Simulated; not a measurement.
Starting structure, 1 CO2 a cell, tilted, over a hollow Zn-O-Zn site (ZnO, P6_3mc (No. 186), (1 0 0) face):

```xyz
27
Lattice="6.5590 0.0000 0.0000 0.0000 5.2931 0.0000 0.0000 0.0000 26.5999" Properties=species:S:1:pos:R:3 pbc="T T T"
Zn    3.2795    5.2852    8.0000
Zn    0.0000    5.2852    8.0000
O     3.2795    3.2786    8.0000
O     0.0000    3.2786    8.0000
Zn    4.9192    2.6386    8.9467
Zn    1.6397    2.6386    8.9467
O     4.9192    0.6320    8.9467
O     1.6397    0.6320    8.9467
Zn    4.9192    5.2852   10.8401
Zn    1.6397    5.2852   10.8401
O     4.9192    3.2786   10.8401
O     1.6397    3.2786   10.8401
Zn    0.0000    2.6144   11.7128
Zn    3.2795    2.6144   11.7128
O     0.0000    0.6203   11.7612
O     3.2795    0.6203   11.7612
Zn    0.0000    5.2666   13.7626
Zn    3.2795    5.2666   13.7626
O     0.0000    3.2681   13.6676
O     3.2795    3.2681   13.6676
Zn    1.6397    2.4292   14.2665
Zn    4.9192    2.4292   14.2665
O     1.6397    0.5913   14.5732
O     4.9192    0.5913   14.5732
O     0.5466    1.8903   16.6732
C     0.6767    1.1545   17.6597
O     0.8069    0.4188   18.6462
```

Method: DFT PBE, scalar-relativistic, plane waves, PAW. Plane waves to 420 eV, a k mesh through Γ of 3×3×1 on the computed 27-atom cell and Gaussian smearing (0.05 eV); no spin polarisation. A dipole correction removes the field between periodic images along c.

Atoms 1, 2, 3, 4, 5, 6, 7, 8, 9, 10, 11, 12 (counted from 1) are held. The cell is fixed. Force threshold 0.04 eV/Å.

Problem. Where does it end?

Solution. The energy falls by 0.558 eV in 13 steps, to:

```xyz
27
Lattice="6.5590 0.0000 0.0000 0.0000 5.2931 0.0000 0.0000 0.0000 26.5999" Properties=species:S:1:pos:R:3 pbc="T T T"
Zn    3.2795    5.2852    8.0000
Zn    0.0000    5.2852    8.0000
O     3.2795    3.2786    8.0000
O     0.0000    3.2786    8.0000
Zn    4.9192    2.6386    8.9467
Zn    1.6397    2.6386    8.9467
O     4.9192    0.6320    8.9467
O     1.6397    0.6320    8.9467
Zn    4.9192    5.2852   10.8401
Zn    1.6397    5.2852   10.8401
O     4.9192    3.2786   10.8401
O     1.6397    3.2786   10.8401
Zn    0.0009    2.6176   11.7104
Zn    3.2780    2.6187   11.7198
O    -0.0001    0.6229   11.7589
O     3.2805    0.6223   11.7661
Zn    0.0013    5.2739   13.7479
Zn    3.2848    5.2762   13.7682
O    -0.0035    3.2776   13.6537
O     3.2753    3.2746   13.6782
Zn    1.6288    2.4526   14.2981
Zn    4.9214    2.4429   14.2695
O     1.6398    0.5984   14.5762
O     4.9275    0.6030   14.5892
O     0.6234    2.3530   16.8917
C     0.6634    1.2737   17.3546
O     0.6966    0.2191   17.8514
```

The end is the local minimum or symmetric point that this start leads to. The slab is only 6.6 Å thick, so the energy isn't converged with thickness.

Wall time of the runs: PBE cell relaxation (4 atoms), 20 s on 4 threads of Intel Xeon Platinum 8259CL (Skylake/Cascade Lake); PBE relaxation (2 runs, 24 to 27 atoms), 99 s to 6.1 min each on 4 threads of Arm Neoverse V2. Launch command of the longest: `dft run input.yaml --threads 4 --pin off --max-ram 10240MiB --backend cpu --events-out ev --progress --plain --runs-dir out`. This isn't a like-for-like benchmark. The hosts were shared with other jobs. The program was a development build.
